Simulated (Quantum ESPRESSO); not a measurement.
Crystal: CaC2.

```xyz
3
Lattice="-1.9343 1.9343 3.2021 1.9343 -1.9343 3.2021 1.9343 1.9343 -3.2021" Properties=species:S:1:pos:R:3 pbc="T T T"
Ca    0.0000    0.0000    0.0000
C     0.0000    0.0000    2.5752
C     0.0000    0.0000    3.8290
```

The cell comes from a database or a generator and needn't be the stable form of this composition.

* Program: Quantum ESPRESSO 7.5
* Task: single point
* Functional: PBE
* Potentials or basis: SSSP 1.3 efficiency PBE
* Cutoff: 748 eV
* Density cutoff: 5987 eV
* k mesh: 10 × 10 × 10
* Occupations: fermi-dirac, width 0.05 eV
* Spin: no spin polarisation

On this cell: pressure 1.0 GPa; largest force 0.555 eV/Å; band gap on the k mesh 1.34 eV, indirect (least direct gap 2.37 eV).

The same run follows on a disturbed copy (atoms moved at random, drawn with an rms of 0.05 Å):

```
Ca C
1.0
    -1.93430    1.93430    3.20211
     1.93430   -1.93430    3.20211
     1.93430    1.93430   -3.20211
Ca C
1 2
Direct
  0.00834 0.01677 0.01044
  0.40709 0.40719 0.99759
  0.60455 0.60581 0.00134
```

Problem. What does the disturbed cell give?

Solution. The energy moves by +0.3 meV/atom; pressure 0.8 GPa; largest force 0.374 eV/Å; band gap on the k mesh 1.33 eV, indirect (least direct gap 2.36 eV).

Forces in eV/Å, atoms in the order of the input:
```
Ca  -0.099 -0.017 -0.028
C    0.066  0.017 -0.345
C    0.033  0.000  0.373
```

Stress tensor (GPa, compression positive):
```
0.63 0.02 0.09
0.02 0.65 0.05
0.09 0.05 1.04
```

A k mesh can miss the band edges.

Run times: of two timed runs behind this (PBE single point; inputs of 3 atoms), the shorter took 76 s of wall time and the longer 5.6 min, on one thread of Arm Neoverse V1. Launch command: `OMP_NUM_THREADS=1 pw.x -in pw.in > pw.out`. The hosts were shared with other jobs, which can slow a run.
